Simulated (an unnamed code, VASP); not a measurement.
This is a calculation of GaSb for VASP 6.6.1.

The input POSCAR:

```
GaSb
1.0
    0.0000000000      3.0590000000      3.0590000000
    3.0590000000      0.0000000000      3.0590000000
    3.0590000000      3.0590000000      0.0000000000
Sb Ga
1 1
Direct
    0.7500000000      0.7500000000      0.7500000000
    0.0000000000      0.0000000000      0.0000000000
```

File INCAR.step1:

```
PREC = Accurate ; ENCUT = 600
EDIFF = 1E-5 ; ISMEAR = -1
SIGMA = 0.05 ; LREAL = F
LASPH = T ; NELM = 60
ALGO = Normal ; LWAVE = T
LCHARG = F ; GGA = PE
```

INCAR.step2

```
PREC = Accurate ; ENCUT = 600
EDIFF = 1E-7 ; ISMEAR = -1
SIGMA = 0.05 ; LREAL = F
LASPH = T ; NELM = 60
ALGO = Normal ; ISIF = 3
LWAVE = F ; LCHARG = F
GGA = PS ; LHFCALC = T
AEXX = 0.25 ; PRECFOCK = Fast
HFRCUT = -1 ; IBRION = 2
NSW = 40 ; EDIFFG = -0.01
ISTART = 1
```

Contents of KPOINTS:

```
regular mesh
0
Gamma
  4 4 4
```

Potentials or basis: VASP PAW PBE potentials, release 64 (Sb, Ga_d).

Launch:

```console
$ cat potpaw_PBE.64/Sb/POTCAR potpaw_PBE.64/Ga_d/POTCAR > POTCAR
$ cp INCAR.step1 INCAR
$ mpirun -np 1 vasp_std > vasp.out
$ cp INCAR.step2 INCAR
$ mpirun -np 1 vasp_std > vasp.out
```

Q: Set up the same calculation for the unnamed code. Potentials there: unnamed-code PAW.

A: As run (the cutoff follows the program's own potentials):

File input.yaml:

```yaml
crystal:
  lattice:
    - [0.0, 3.059, 3.059]
    - [3.059, 0.0, 3.059]
    - [3.059, 3.059, 0.0]
  atoms:
    - { symbol: Sb, position: [0.75, 0.75, 0.75] }
    - { symbol: Ga, position: [0.0, 0.0, 0.0] }
hamiltonian:
  xc: { exchange: pbesol, correlation: pbesol, exx: { coeff: 0.25 } }
  pseudopotentials: { kind: paw }
kpoints:
  mp_grid: { grid: [4, 4, 4] }
scf:
  occupations: { method: fermi_dirac, width: 0.05 }
output:
  forces: true
  stress: true
relax:
  f_tol: 0.01
  max_steps: 40
  cell: { stress_tol: 0.05 }
```

Potentials or basis: unnamed-code PAW.

Run with:

```sh
$ dft run input.yaml --threads 2 --pin off --max-ram 5632MiB --backend cpu --events-out ev --progress --plain --runs-dir out
```

Both were run:

|  | VASP | unnamed code | unnamed code less VASP |
| --- | --- | --- | --- |
| gap on the k mesh at the Fermi level, each at its own relaxed structure (eV) | 1.76 | 1.61 | -0.151 |
| relaxed volume (Å³/atom) | 27.75 | 28.06 | +0.309 |
| relaxed cell length with the largest relative difference (Å) | 4.281 | 4.297 | +0.0158 |
| energy change over the relaxation (meV/atom) | -5 | -2 | +2.9 |

The two sets of potentials don't hold the same shells in valence.

Caveats: the k mesh is coarse (spacing up to 0.44 Å⁻¹), so the values aren't converged, least of all with exact exchange; spin-orbit coupling is left out, which moves the levels of the heavy elements; the PAW data sets were made with another functional, which shifts forces and pressure a little (VASP); the plane-wave basis is chosen anew once the cell has moved, so the energies of steps on either side of that aren't comparable (unnamed code); the PAW data sets come from PBE, with cores solved anew for the run's functional, which leaves a small shift of forces and pressure (unnamed code). A k mesh can miss the band edges.

Cost of the runs:

|  | VASP | unnamed code |
| --- | --- | --- |
| wall time | not given | 65 s |
| run on | 1 core | 2 threads |
| processor | Intel Xeon 6975P-C (Granite Rapids) | Intel Xeon at 2.7 GHz |
| launch command | `mpirun -np 1 vasp_std > vasp.out` | `dft run input.yaml --threads 2 --pin off --max-ram 5632MiB --backend cpu --events-out ev --progress --plain --runs-dir out` |

Each time is that of a single run on a shared host, so it is rough. The unnamed code's time covers its whole relaxation, of 4 steps. The unnamed code was a development build. These times show the scale of the cost.
